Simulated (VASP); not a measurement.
Set up this calculation in VASP 6.6.1, as the native input.

```
Task                   : single point
Functional             : PBE
Potentials or basis    : VASP PAW PBE potentials, release 64 (Si, Ru_pv)
Cutoff                 : 520 eV
k mesh                 : 14 × 14 × 14
Occupations            : gaussian, width 0.1 eV
Spin                   : no spin polarisation
Dipole correction      : no
Further INCAR settings : ALGO = Fast; EDIFF = 1e-06; NBANDS = 16
```

The structure of SiRu lies in POSCAR:

```
SiRu
1.0
    2.9359697279      0.0000000000      0.0000000000
    0.0000000000      2.9359697279      0.0000000000
    0.0000000000      0.0000000000      2.9359697279
Si Ru
1 1
Direct
    0.5000000000      0.5000000000      0.5000000000
    0.0000000000      0.0000000000      0.0000000000
```

The cell comes from a database or a generator and needn't be the stable form of this composition.

One way to write it, as run:

INCAR

```
PREC = Accurate
ENCUT = 520
EDIFF = 1E-6
ISMEAR = 0
SIGMA = 0.1
LREAL = False
LASPH = True
NELM = 100
ALGO = Fast
ISIF = 2
LWAVE = False
LCHARG = True
GGA = PE
LELF = True
LVHAR = True
NBANDS = 16
```

KPOINTS

```
Automatic mesh
0
Gamma
  14 14 14
```

Potentials or basis: VASP PAW PBE potentials, release 64 (Si, Ru_pv).

Launch:

```console
$ cat potpaw_PBE.64/Si/POTCAR potpaw_PBE.64/Ru_pv/POTCAR > POTCAR
$ mpirun -np 1 vasp_std > vasp.out
```

Results of the run:

| Property | Result |
| --- | --- |
| Pressure | -0.1 GPa |
| Band gap on the k mesh | none (metal or under the smearing width) |

Run time: 13 s on 1 thread of Intel(R) Xeon(R) 6975P-C (Granite Rapids) (shared host), peak memory 0.17 GiB.
